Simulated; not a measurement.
# MnGa4: which magnetic state is lowest?

All numbers below come from DFT r2SCAN, scalar-relativistic, plane waves, PAW.

```
Mn Ga
1.0
    -2.77186    2.77186    2.77186
     2.77186   -2.77186    2.77186
     2.77186    2.77186   -2.77186
Mn Ga
1 4
Direct
  0.00000 0.00000 0.00000
  0.00000 0.00000 0.50000
  0.00000 0.50000 0.00000
  0.50000 0.00000 0.00000
  0.50000 0.50000 0.50000
```

* plane-wave cutoff: 500 eV
* Γ-centred k-mesh: 10×10×10
* occupation rule: Gaussian smearing, 0.1 eV
* list of starting moments (μB, in atom order): 4 0 0 0 0
* check for lower electronic states after the SCF: off

All runs keep this geometry, which isn't relaxed for the lowest state (largest force there 0.000 eV/Å, pressure 1.4 GPa) and needn't be a stable compound; relaxing each order can shift differences of a few meV. A propagation vector, in units of the reciprocal vectors, doubles the cell, which takes an equally dense mesh. r2SCAN tends to overstate moments in metals, so a weak moment here may be absent in the real material. Site moments are spin moments in atom-centred spheres that scale with the neighbour distance. The states are those that the runs reached from these starts; a lower one can exist.

Task: Starts tried: no spin; ferromagnetic; antiferromagnetic, doubled cell, propagation vector (1/2, 1/2, 1/2). Which state comes out lowest, and what are the moments?

Result: The lowest state is antiferromagnetic, reached from the start “antiferromagnetic, doubled cell, propagation vector (1/2, 1/2, 1/2)”, with site moments (μB) Mn +1.84, Mn -1.84.

| start | ends | energy above lowest (meV/atom) | site moments (μB) | gap on mesh (eV) | P (GPa) |
| --- | --- | --- | --- | --- | --- |
| no spin | non-magnetic | 57.3 | none over 0.05 | metal | -1.0 |
| ferromagnetic | ferromagnetic | 28.5 | Mn +1.14 | metal | 0.2 |
| antiferromagnetic, doubled cell, propagation vector (1/2, 1/2, 1/2) | antiferromagnetic | 0.00 | Mn +1.84, Mn -1.84 | metal | 1.4 |

Timing: 3 timed runs behind this (r2SCAN single point; inputs of 5 to 10 atoms) took 26 s to 3.1 min of wall time each, on one thread of Arm Neoverse V1. Launch command: `dft run input.yaml --threads 1 --pin off --max-ram 2560MiB --backend cpu --events-out ev --progress --plain --runs-dir out`. The hosts were shared, and the program was a development build.
